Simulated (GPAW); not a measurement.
# PbS (Galena) (Fm-3m) in GPAW: settings compared

One crystal, PbS (Galena), is run at these levels: LDA, PBE; tasks: equation of state, G0W0 quasiparticle levels, dielectric tensor.

Program: GPAW 26.7.0. These are calculated values, not measurements. Logs are shortened: lines on timing, memory, paths and dates and some standing lists are left out, and cuts for length are marked. The log counts tension as positive stress, the text compression.

**Measured values to compare with.**

From a printed reference work, monograph, for a bulk crystal of PbS at 300 K: high-frequency dielectric constant 17.2.

The runs below are set against these values where they give the same quantity.

## Step 1: The structure

It takes space group Fm-3m (No. 225, cubic). The conventional cell has a = 5.931 Å, b = 5.931 Å, c = 5.931 Å, α = 90.00°, β = 90.00°, γ = 90.00°. Pb (site symmetry m-3m) is surrounded by 6 S at 2.97 Å. Around S (site symmetry m-3m) lie 6 Pb at 2.97 Å.

## Step 2: Equation of state, LDA

Contents of run.py:

```python
from ase.eos import EquationOfState
from ase.io import Trajectory, read
from ase.units import GPa
from gpaw import GPAW, PW

atoms = read('POSCAR')

traj = Trajectory('eos.traj', 'w')
volumes, energies = [], []
for x in [0.94, 0.96, 0.98, 1.0, 1.02, 1.04, 1.06]:
    a = atoms.copy()
    a.set_cell(atoms.cell * x**(1 / 3), scale_atoms=True)
    calc = GPAW(mode=PW(800),
                xc='LDA',
                kpts={'size': (6, 6, 6), 'gamma': True},
                occupations={'name': 'fermi-dirac', 'width': 0.05},
                setups='hgh',
                nbands=-9,
                convergence={'density': 1e-05, 'energy': 1e-05},
                maxiter=150,
                txt=f'eos-{x:.2f}.txt')
    a.calc = calc
    energies.append(a.get_potential_energy(force_consistent=True))
    volumes.append(a.get_volume())
    p = -a.get_stress()[:3].mean() / GPa
    calc.write(f'eos-{x:.2f}.gpw')
    traj.write(a)
    print(f'{x:.2f} {volumes[-1]:10.4f} A^3 {energies[-1]:14.6f} eV {p:9.3f} GPa', flush=True)

v0, e0, B = EquationOfState(volumes, energies, eos='birchmurnaghan').fit()
print(f'V0 = {v0:.4f} A^3, E0 = {e0:.6f} eV, B0 = {B / GPa:.2f} GPa')
```

Contents of POSCAR:

```
PbS
1.0
    0.0000000000      2.9657500000      2.9657500000
    2.9657500000      0.0000000000      2.9657500000
    2.9657500000      2.9657500000      0.0000000000
Pb S
1 1
Direct
    0.0000000000      0.0000000000      0.0000000000
    0.5000000000      0.5000000000      0.5000000000
```

Potentials or basis: HGH pseudopotentials, pw.

Launch:

```
$ OMP_NUM_THREADS=1 python run.py
```

The log of the run:

```text
__  _  _
 | _ |_)|_||  |
 |__||  | ||/\| - 26.7.0

Input parameters:
  mode=PW(ecut=800.0),
  convergence={'density': 1e-05, 'energy': 1e-05},
  kpts=MonkhorstPack(size=(6, 6, 6), gamma=True),
  maxiter=150,
  nbands=-9,
  occupations=Occupations(name='fermi-dirac', width=0.05),
  setups={'default': 'hgh'},
  xc=XC(name='LDA')

Diagonalizing LCAO Hamiltonian
Converting LCAO to pw mode

                S

       Pb

Atoms  # Å, Bohr magnetons
|   | symbol |        x |        y |        z |    initial magnetic moments |
|---|--------|----------|----------|----------|-----------------------------|
| 0 |     Pb | 0.000000 | 0.000000 | 0.000000 | ( 0.0000,  0.0000,  0.0000) |
| 1 |      S | 2.905208 | 2.905208 | 2.905208 | ( 0.0000,  0.0000,  0.0000) |

Unit cell  # Å
| periodic |        x |        y |        z |  lengths |    angles |
|----------|----------|----------|----------|----------|-----------|
|      yes | 0.000000 | 2.905208 | 2.905208 | 4.108584 | 60.000000 |
|      yes | 2.905208 | 0.000000 | 2.905208 | 4.108584 | 60.000000 |
|      yes | 2.905208 | 2.905208 | 0.000000 | 4.108584 | 60.000000 |

Number of symmetries: 48
Symmetry operations  # r_c * U_cc + t_c -> r_c
|    | kind |            matrix            |
|----|------|------------------------------|
|  0 |  σ   |  1, 0, 0,  1, 0,-1,  1,-1, 0 |
|  1 |  C2  |  1, 0, 0,  1,-1, 0,  1, 0,-1 |
|  2 |  E   |  1, 0, 0,  0, 1, 0,  0, 0, 1 |
|  3 |  σ   |  1, 0, 0,  0, 0, 1,  0, 1, 0 |
|  4 |  C4  |  1, 0,-1,  1, 0, 0,  1,-1, 0 |
|  5 |  S6  |  1, 0,-1,  1,-1, 0,  1, 0, 0 |
|  6 |  σ   |  1, 0,-1,  0, 1,-1,  0, 0,-1 |
|  7 |  C3  |  1, 0,-1,  0, 0,-1,  0, 1,-1 |
|  8 |  S6  |  1,-1, 0,  1, 0, 0,  1, 0,-1 |
|  9 |  C4  |  1,-1, 0,  1, 0,-1,  1, 0, 0 |
| 10 |  C3  |  1,-1, 0,  0,-1, 1,  0,-1, 0 |
| 11 |  σ   |  1,-1, 0,  0,-1, 0,  0,-1, 1 |
| 12 |  σ   |  0, 1, 0,  1, 0, 0,  0, 0, 1 |
| 13 |  C4  |  0, 1, 0,  0, 1,-1, -1, 1, 0 |
| 14 |  C3  |  0, 1, 0,  0, 0, 1,  1, 0, 0 |
| 15 |  S6  |  0, 1, 0, -1, 1, 0,  0, 1,-1 |
| 16 |  C2  |  0, 1,-1,  1, 0,-1,  0, 0,-1 |
| 17 |  σ   |  0, 1,-1,  0, 1, 0, -1, 1, 0 |
| 18 |  S4  |  0, 1,-1,  0, 0,-1,  1, 0,-1 |
| 19 |  C4  |  0, 1,-1, -1, 1, 0,  0, 1, 0 |
| 20 |  C3  |  0, 0, 1,  1, 0, 0,  0, 1, 0 |
| 21 |  σ   |  0, 0, 1,  0, 1, 0,  1, 0, 0 |
| 22 |  S6  |  0, 0, 1,  0,-1, 1, -1, 0, 1 |
| 23 |  C4  |  0, 0, 1, -1, 0, 1,  0,-1, 1 |
| 24 |  S4  |  0, 0,-1,  1, 0,-1,  0, 1,-1 |
| 25 |  C3  |  0, 0,-1,  0, 1,-1,  1, 0,-1 |
| 26 |  C2  |  0, 0,-1,  0,-1, 0, -1, 0, 0 |
| 27 |  S6  |  0, 0,-1, -1, 0, 0,  0,-1, 0 |
| 28 |  S4  |  0,-1, 1,  1,-1, 0,  0,-1, 0 |
| 29 |  C4  |  0,-1, 1,  0, 0, 1, -1, 0, 1 |
| 30 |  C2  |  0,-1, 1,  0,-1, 0,  1,-1, 0 |
| 31 |  σ   |  0,-1, 1, -1, 0, 1,  0, 0, 1 |
| 32 |  C3  |  0,-1, 0,  1,-1, 0,  0,-1, 1 |
| 33 |  S6  |  0,-1, 0,  0, 0,-1, -1, 0, 0 |
| 34 |  S4  |  0,-1, 0,  0,-1, 1,  1,-1, 0 |
| 35 |  C2  |  0,-1, 0, -1, 0, 0,  0, 0,-1 |
| 36 |  C2  | -1, 1, 0,  0, 1, 0,  0, 1,-1 |
| 37 |  S6  | -1, 1, 0,  0, 1,-1,  0, 1, 0 |
| 38 |  S4  | -1, 1, 0, -1, 0, 1, -1, 0, 0 |
| 39 |  C3  | -1, 1, 0, -1, 0, 0, -1, 0, 1 |
| 40 |  S6  | -1, 0, 1,  0, 0, 1,  0,-1, 1 |
| 41 |  C2  | -1, 0, 1,  0,-1, 1,  0, 0, 1 |
| 42 |  C3  | -1, 0, 1, -1, 1, 0, -1, 0, 0 |
| 43 |  S4  | -1, 0, 1, -1, 0, 0, -1, 1, 0 |
| 44 |  C2  | -1, 0, 0,  0, 0,-1,  0,-1, 0 |
| 45 |  i   | -1, 0, 0,  0,-1, 0,  0, 0,-1 |
| 46 |  σ   | -1, 0, 0, -1, 1, 0, -1, 0, 1 |
| 47 |  C2  | -1, 0, 0, -1, 0, 1, -1, 1, 0 |

BZ-sampling:
  Number of BZ points: 216
  Number of IBZ points: 16

  Monkhorst-Pack size: [6, 6, 6]
  Monkhorst-Pack shift: [0.08333333333333333, 0.08333333333333333, 0.08333333333333333]

K-points  # in reciprocal-cell coordinates
|     |                                coordinates |     weight |
|-----|--------------------------------------------|------------|
|   0 | (  0.00000000,   0.00000000,   0.00000000) | 0.00462963 |
|   1 | (  0.16666667,   0.16666667,   0.00000000) | 0.02777778 |
|   2 | (  0.16666667,   0.16666667,   0.16666667) | 0.03703704 |
|   3 | (  0.33333333,   0.16666667,   0.16666667) | 0.05555556 |
|   4 | (  0.33333333,   0.33333333,  -0.33333333) | 0.05555556 |
|   5 | (  0.33333333,   0.33333333,   0.00000000) | 0.02777778 |
|   6 | (  0.33333333,   0.33333333,   0.16666667) | 0.11111111 |
|   7 | (  0.33333333,   0.33333333,   0.33333333) | 0.03703704 |
|   8 | (  0.50000000,   0.33333333,  -0.33333333) | 0.11111111 |
|   9 | (  0.50000000,   0.33333333,  -0.16666667) | 0.05555556 |
| ... |                                            |            |
|  15 | (  0.50000000,   0.50000000,   0.50000000) | 0.01851852 |

Plane wave coefficients: 2565
Cutoff: 800.0 eV

Spin-components: 1 (collinear spins)
Bands:           14
Projectors:      10
Spin-degeneracy: 2
Datatype:        complex128

Parallelization:
  kpt:    1
  domain: 1
  band:   1

Density:
  Valence electrons: 10.0
  Components: 1
  Grid points: [27 27 27]
  Charge: 0.0  # |e|

Potential:
  Grid points: [27 27 27]

species:
  HGH setup for Pb
      Valence Z=4, rloc=0.61750
      Local part coeffs: 0.75314
      Projectors:
          l=0, rc=0.70526
          l=1, rc=0.84664
          l=2, rc=0.97194
      Diagonal coefficients of nonlocal parts:
          l=0:  1.97993, -0.16496, -0.80606
          l=1:  0.86442, -0.54097
          l=2:  0.37497

    LCAO basis set for Pb:
      Name: atompaw.sz
      This basis set was not loaded from a file
      Number of radial functions: 2
      Number of spherical harmonics: 4
        l=0, rc=8.9500 Bohr: 1s e=-0.446 f=2.000
        l=1, rc=8.9500 Bohr: 1p e=-0.132 f=2.000
      Number of RI-basis functions 0

  HGH setup for S
      Valence Z=6, rloc=0.42000
      Local part coeffs: -6.55449
      Projectors:
          l=0, rc=0.36176
          l=1, rc=0.40529
      Diagonal coefficients of nonlocal parts:
          l=0:  7.90530,  4.47170
          l=1:  3.86658,  0.00000

    LCAO basis set for S:
      Name: atompaw.sz
      This basis set was not loaded from a file
      Number of radial functions: 2
      Number of spherical harmonics: 4
        l=0, rc=8.9500 Bohr: 1s e=-0.635 f=2.000
        l=1, rc=8.9500 Bohr: 1p e=-0.261 f=4.000
      Number of RI-basis functions 0

Reference energy: 0.000000  # eV

eigensolver:
  PPCG
  Converge bands: occupied
  niter=2

density mixing:
  MSR1-Mixer
  Pratt-step length: 0.05
  Maximum mixing coefficient: 0.75
  Old densities: 10
  SVD Regularization: 0.005
  Good broyden scale: 1.0
  Trust region scale: 1.0
  Backstep threshold: 4.0
  History deletion threshold: 6.0
  Fourier metric: weight=20.0, sigma=0.015

occupation numbers:
  Fermi-Dirac:
    width: 0.0500  # eV

poisson solver:
  ecut: 6400.0  # eV

xc functional:
  name: None

convergence criteria:
- Maximum integral of absolute [dens]ity change: 1e-05 electrons / valence electron
- Maximum [total energy] change in last 3 cyles: 1e-05 eV / valence electron
- Maximum integral of absolute [eigenst]ate change: 4e-08 eV^2 / valence electron
maximum number of iterations: 150

SCF iterations
|iter     | |      energy | eigst |  dens |
|---------|-|-------------|-------|-------|
|iter:   1| | -379.710660 | -0.30 |       |
|iter:   2| | -379.630545 | -1.70 | -0.90 |
|iter:   3| | -379.346059 | -2.09 | -0.95 |
|iter:   4| | -379.344239 | -3.79 | -1.64 |
|iter:   5| | -379.343847 | -4.58 | -1.97 |
|iter:   6| | -379.343843 | -6.25 | -3.18 |
|iter:   7| | -379.343843c| -7.76c| -3.65 |
|iter:   8| | -379.343843c| -8.69c| -4.66 |
|iter:   9| | -379.343843c| -9.44c| -5.15c|

Converged in 9 steps
Energy contributions relative to reference atoms: (reference = 0.000000)

Energy contributions:
  Kinetic:         202.060493
  Coulomb:        -475.851628
  Zero:            -17.459017
  External:          0.000000
  Xc:              -88.092410
  Entropy:          -0.002563
  Spinorbit:         0.000000
  ----------------------------
  Free energy:    -379.345125
  Extrapolated:   -379.343843

dipole moment: (-11.620830, -11.620830, -11.620830)  # |e|*Ang

Fermi level: 4.592
Eigenvalues  # (at kpt = [0.000, 0.000, 0.000])
| band index |      eig [eV] | occ [0-2] |
|------------|---------------|-----------|
|          0 |        -9.636 |     2.000 |
|          1 |        -1.486 |     2.000 |
|          2 |         2.117 |     2.000 |
|          3 |         2.117 |     2.000 |
|          4 |         2.117 |     2.000 |
|          5 |         9.735 |     0.000 |
|          6 |         9.735 |     0.000 |
|          7 |         9.735 |     0.000 |
|          8 |        10.981 |     0.000 |
|          9 |        10.981 |     0.000 |
|         10 |        10.981 |     0.000 |
|         11 |        13.376 |     0.000 |
|         12 |        13.412 |     0.000 |
|         13 |        13.989 |     0.000 |

Gap: 0.010 eV
Transition (v -> c):
  (s=0, k=15, n=4, [0.50, 0.50, 0.50]) -> (s=0, k=15, n=5, [0.50, 0.50, 0.50])
No difference between direct/indirect transitions

Stress tensor  # eV/Ang^3
|        x |         y |         z |
|----------|-----------|-----------|
| 0.004453 |  0.000000 |  0.000000 |
| 0.000000 |  0.004453 | -0.000000 |
| 0.000000 | -0.000000 |  0.004453 |

# Writing to eos-0.94.gpw (mode='')
```

Run time: 47 s. Hardware: 1 thread of AMD EPYC 9R14 (Zen 4), shared host; peak memory 0.23 GiB.

What came out:

```yaml
Equilibrium_volume: "24.31 Å³/atom (rough: see the caveat)"
Bulk_modulus: 60 GPa (rough)
```

Energy against volume, from the lowest point:
| volume (Å³/atom) | energy (meV/atom) |
| --- | --- |
| 24.521 | 0.00 |
| 25.042 | 3.66 |
| 25.564 | 10.97 |
| 26.086 | 21.63 |
| 26.607 | 35.31 |
| 27.129 | 51.76 |
| 27.651 | 70.66 |

Caveat: the minimum lies near or beyond the end of the volumes run; HGH potentials are hard and often keep d shells in the core, so these values are rough.

(Part 1 of 3 ends here.)
